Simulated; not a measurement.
**How much do the gradients of BaPbO3 depend on the method?**

Cell: an entry of the Crystallography Open Database (COD), ions relaxed with PBE at fixed cell.

```cif
data_BaPbO3
_symmetry_space_group_name_H-M 'Imma'
_symmetry_Int_Tables_number 74
_cell_length_a 6.0070
_cell_length_b 8.4760
_cell_length_c 6.0630
_cell_angle_alpha 90.000
_cell_angle_beta 90.000
_cell_angle_gamma 90.000
loop_
_atom_site_label
_atom_site_type_symbol
_atom_site_symmetry_multiplicity
_atom_site_Wyckoff_symbol
_atom_site_fract_x
_atom_site_fract_y
_atom_site_fract_z
Ba Ba 4 e 0.5000 0.7500 0.4938
Pb Pb 4 b 0.0000 0.0000 0.5000
O5 O 8 g 0.2500 0.9574 0.2500
O9 O 4 e 0.0000 0.2500 0.4253
```

One atom of each set is listed; the run and its k-mesh use a cell of 10 atoms with edges of 6.01, 6.01, 6.01 Å.

First run. Method: Kohn–Sham DFT, PBE, plane waves and PAW, scalar-relativistic, 420 eV cutoff, Γ-centred 7×7×7 k-points, Fermi–Dirac smearing 0.02 eV.

```csv
site,V_zz (10²¹ V/m²),η
Ba,-6.86,0.65
Pb,-2.43,0.31
O5,12.27,0.11
O9,12.04,0.10
```

Second run. The same atoms and settings, except that spin–orbit coupling is included (fully relativistic PAW files).

Q: Given the first result, estimate the second.

A: 

```csv
site,V_zz,η,change of V_zz
Ba,-6.86,0.64,0.00
Pb,-2.34,0.29,+0.09
O5,12.54,0.11,+0.27
O9,12.30,0.11,+0.26
```

The largest change of V_zz is on O5, from 12.27 to 12.54. In per cent, |V_zz| changes by 0 on Ba, -4 on Pb, +2 on O (all sites that start above 0.5).

At this cell the PBE pressure is 7 GPa, so with PBE the cell would grow if it were relaxed. With a gap of 0.3 eV on this mesh, the gradients can still move by some per cent as the k-mesh gets denser.

Run times: of two timed runs behind this (inputs of 10 atoms), the shorter took 16 s of wall time and the longer 49 s, on 4 threads of Intel Xeon 6975P-C (Granite Rapids). Launch command: `dft run input.yaml --threads 4 --pin off --max-ram 10240MiB --backend cpu --events-out ev --progress --plain --runs-dir out`. The hosts were shared with other jobs. The program was a development build.
